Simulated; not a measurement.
**TaTe4: further runs on the relaxed cell**

An exercise on one series of results from a longer session: the logs are not shown, and one member is left open.

Program: an electronic-structure code. Level of theory: DFT PBE, scalar-relativistic, plane waves, PAW. These are calculated values, not measurements.

### The system as given

It takes space group P4/mcc (No. 124, tetragonal). Conventional cell: a = 6.643 Å, b = 6.643 Å, c = 6.923 Å, α = 90.00°, β = 90.00°, γ = 90.00°. Ta (site symmetry 422) has 8 Te at 2.90 Å as nearest neighbours. Te (site symmetry m) has 2 Ta at 2.90 Å and 3 Te at 3.02 to 3.29 Å as nearest neighbours.

Structure file:

```
Ta Te
1.0
     6.64327    0.00000    0.00000
     0.00000    6.64327    0.00000
     0.00000    0.00000    6.92311
Ta Te
2 8
Direct
  0.00000 0.00000 0.25000
  0.00000 0.00000 0.75000
  0.32107 0.13980 0.00000
  0.67893 0.86020 0.00000
  0.13980 0.32107 0.50000
  0.67893 0.13980 0.50000
  0.32107 0.86020 0.50000
  0.86020 0.67893 0.50000
  0.86020 0.32107 0.00000
  0.13980 0.67893 0.00000
```

It goes back to an entry of the Materials Project.

It is the result of an earlier relaxation at this level (volume 30.55 Å³/atom; gap on the mesh: none (metal)).

The first run:

The input, input.yaml:

```yaml
crystal:
  lattice:
    - [6.6432719905, 0.0, 0.0]
    - [0.0, 6.6432719905, 0.0]
    - [0.0, 0.0, 6.9231112713]
  atoms:
    - { symbol: Ta, position: [0.0, 0.0, 0.25] }
    - { symbol: Ta, position: [0.0, 0.0, 0.75] }
    - { symbol: Te, position: [0.3210748976, 0.1397975641, 0.0] }
    - { symbol: Te, position: [0.6789251024, 0.8602024359, 0.0] }
    - { symbol: Te, position: [0.1397975641, 0.3210748976, 0.5] }
    - { symbol: Te, position: [0.6789251024, 0.1397975641, 0.5] }
    - { symbol: Te, position: [0.3210748976, 0.8602024359, 0.5] }
    - { symbol: Te, position: [0.8602024359, 0.6789251024, 0.5] }
    - { symbol: Te, position: [0.8602024359, 0.3210748976, 0.0] }
    - { symbol: Te, position: [0.1397975641, 0.6789251024, 0.0] }
basis:
  ecutwfc: 420
kpoints:
  mp_grid: { grid: [6, 6, 6] }
hamiltonian:
  xc: pbesol
scf:
  occupations: { method: gaussian, width: 0.1 }
output:
  forces: true
  stress: true
  eigenvalues: true
  write_density: true
  write_potential: true
  elf: true
  volumetric_format: npy
relax:
  adjacent_minimum: "off"
  f_tol: 0.005
  max_steps: 50
  cell: { stress_tol: 0.05 }
```

Command:

```bash
$ dft run input.yaml --threads 4 --pin off --max-ram 10240MiB --backend cpu --events-out ev --progress --plain --runs-dir out
```

Among the steps run: The cell under PBEsol; Relaxing with PBE+D3(BJ); Relaxing with LDA.

One table of the session follows, with a row left open; its other results are not shown here.

It belongs to the step «One structure, several functionals». 

```
functional  a (Å)  b (Å)  c (Å)  volume (Å³/atom)
       PBE  6.643  6.643  6.923             30.55
    PBEsol  6.508  6.508  6.774             28.69
PBE+D3(BJ)  6.489  6.489  6.755             28.44
       LDA      ?      ?      ?                 ?
```

Q: Estimate the row for LDA from the others.

**Answer.** a (Å): 6.455; b (Å): 6.455; c (Å): 6.718; volume (Å³/atom): 27.99. In the column «a (Å)» it is the lowest.

Wall-clock times with 10 atoms in the input, where recorded: PBE cell relaxation, 28 s; LDA cell relaxation, 39 s; PBEsol cell relaxation, 43 s; PBE+D3(BJ) cell relaxation, 45 s. They ran on 4 threads of AMD EPYC 9R45 (Zen 5). Each time covers all that its run computed. The hosts were shared, and the program was a development build.
